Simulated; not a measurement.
# Calculated 17O NMR of the central transition for SnO2

Cell: a computed structure from the Materials Project (it need not be an observed phase), atoms as given.

Space group I4/m (No. 87); a = 10.7466, c = 3.2325 Å.

| site | Wyckoff | site symmetry | x | y | z |
| --- | --- | --- | --- | --- | --- |
| Sn | 8h | m.. | 0.1689 | 0.3511 | 0.0000 |
| O5 | 8h | m.. | 0.9570 | 0.6610 | 0.5000 |
| O9 | 8h | m.. | 0.7944 | 0.8451 | 0.0000 |

One atom of each set is listed; the run and its k-mesh use a cell of 12 atoms with edges of 7.77, 7.77, 7.77 Å.

All values are calculated (DFT, PBE, plane waves and PAW (field gradients read without the response of the frozen cores, which leaves them typically 4 to 6 % off), scalar-relativistic, 420 eV cutoff, Γ-centred 8×8×8 k-points, Fermi–Dirac smearing 0.02 eV), not measured.

17O has I = 5/2 and Q = -25.58 mb (Pyykkö 2018); at 16.4 T its Larmor frequency is ν₀ = 94.7 MHz. Only the quadrupole interaction is simulated: positions count from each site's isotropic chemical shift, and J coupling is left out, as are shift anisotropy and dipolar coupling, which fast spinning averages.

The O sites: O5 (4 atoms; 3 Sn at 2.06–2.11 Å); O9 (4 atoms; 3 Sn at 2.11–2.14 Å).

Fitted components of the simulated spectrum:

```json
{"component": "A", "|C_Q| (MHz)": "3.81", "η": "0.07"}
{"component": "B", "|C_Q| (MHz)": "7.14", "η": "0.15"}
```

Q: Which site most likely gives which component?

A: By the calculation, A is O9, B is O5. At O9 and O5 V_zz stands upright on the plane through its three neighbours (within 4°) in each case. Like point charges on the first shell alone (each adding as 1/d³) would give the same order.

The largest force is 0.3 eV/Å, so the atoms aren't at the calculated equilibrium and relaxing them would move these values. Without spin–orbit coupling (the program notes it for Sn) the gradients can shift by some per cent, and by up to a factor of two, as the program warns.

Hardware: 1 thread of AMD EPYC 9R14 (Zen 4) (x86_64; 16 cores open to the job, memory cap 3.0 GiB, no GPU), a shared host with a load of 0.2 a core. Wall time 37 s, CPU time 37 s, peak memory 0.87 GiB.
